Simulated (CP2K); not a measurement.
# CeO2 under changes of volume

One of the cells (13.175 Å³/atom); the others are scaled copies at fixed shape and fractional positions:

```
Ce O
1.0
     3.82354    0.00000    0.00000
     1.91177    3.31128    0.00000
     1.91177    1.10376    3.12191
Ce O
1 2
Cartesian
  0.0000 0.0000 0.0000
  5.7353 3.3113 2.3414
  1.9118 1.1038 0.7805
```

* Program: CP2K 2026.2
* Functional: LDA
* Potentials or basis: GTH_POTENTIALS Ce GTH-PADE-q12, O GTH-PADE-q6; DZVP-MOLOPT-SR-GTH, DZVP-MOLOPT-PBE-GTH basis
* Density cutoff: 8163 eV
* k mesh: 9 × 9 × 9
* Occupations: fermi-dirac, width 0.0259 eV
* Spin: collinear spin, ferromagnetic start
* Starting moments: [1.0, 0.0, 0.0] μB

| volume (Å³/atom) | energy over the lowest point (meV/atom) | pressure (GPa) |
| --- | --- | --- |
| 12.385 | 15.26 | 9.6 |
| 12.648 | 3.73 | 4.6 |
| 12.912 | 0.00 | 0.1 |
| 13.175 | 3.25 | -3.9 |
| 13.439 | 12.75 | -7.5 |
| 13.702 | 27.84 | -10.7 |
| 13.966 | ? | ? |

**Question.** What does the run at 13.966 Å³/atom give?

**Answer.** Energy over the lowest point 47.92 meV/atom; pressure -13.6 GPa.

Worked out: A Birch-Murnaghan fit of order 3 (a polynomial in V^(-2/3)) to the other rows has its minimum at 12.92 Å³/atom with B0 = V·E''(V) = 208 GPa and B' = 4.4. It gives 47.99 meV/atom at 13.966 Å³/atom, against the run's 47.92, and -dE/dV = -13.6 GPa, against -13.6.

Energies are extrapolated to zero smearing.

Caveats: the magnetic or orbital state may not be the lowest; the basis of atomic orbitals isn't converged, which shifts pressures, moduli and gaps; without U or exact exchange the f levels are misplaced, which can shift volumes.

Cost: 7 timed runs behind this (LDA single point; inputs of 3 atoms) took 4.5 to 6.7 min of wall time each (median 5.3 min), on 4 threads of Intel Xeon Platinum 8259CL (Skylake/Cascade Lake). Launch command: `OMP_NUM_THREADS=4 cp2k.psmp -i ceo2_eos.inp -o ceo2_eos.out`. The hosts were shared, so the times are rough.
